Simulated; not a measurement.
# Yb$_{3}$SnO, a database entry at a rescaled volume

```xyz
5
Lattice="4.8549 0.0000 0.0000 0.0000 4.8549 0.0000 0.0000 0.0000 4.8549" Properties=species:S:1:pos:R:3 pbc="T T T"
Sn    0.0000    0.0000    0.0000
O     2.4274    2.4274    2.4274
Yb    0.0000    2.4274    2.4274
Yb    2.4274    0.0000    2.4274
Yb    2.4274    2.4274    0.0000
```

Single point with PBE, no spin polarisation. Cutoff 420 eV, PAW datasets, 5×5×5 Γ-centred k mesh, fermi-dirac filling (width 0.1 eV).

Task: What is the formation energy?

Result: -1.53 eV an atom against the elements' usual phases (free molecules for gases, crystals otherwise, with no correction for O₂ or N₂), so it is bound against them; other compounds may still compete. Relaxing would lower it.

Task: How is the charge shared?

Result: Bader charges in e: Yb +1.18, Sn -2.05, O -1.48. In the mean Yb gives up most and Sn takes most.

Task: What happens at the Fermi level?

Result: It is a metal, with about 0.52 states/eV a cell as the mean within 0.25 eV of the Fermi level, mostly Yb d (62 %) and Yb f (30 %).

Task: Is the cell too large or too small?

Result: The pressure is -2.0 GPa (compression positive), so with the atoms held at these fractions the cell would first shrink.

Task: Are the atoms at rest?

Result: The forces vanish by the symmetry of the sites.

Origin: a database entry at a rescaled volume. Caveats: no spin polarisation, so a magnetic state may lie lower; f levels without a U or exact exchange are poorly placed.

Timing: the run behind this (5 atoms in its input) took 56 s of wall time on one thread of Arm Neoverse V1, with a peak memory of 0.66 GiB. The command was `dft run input.yaml --threads 1 --pin off --max-ram 2560MiB --backend cpu --events-out ev --progress --plain --runs-dir out`. The host was shared with other jobs. The program was a development build.
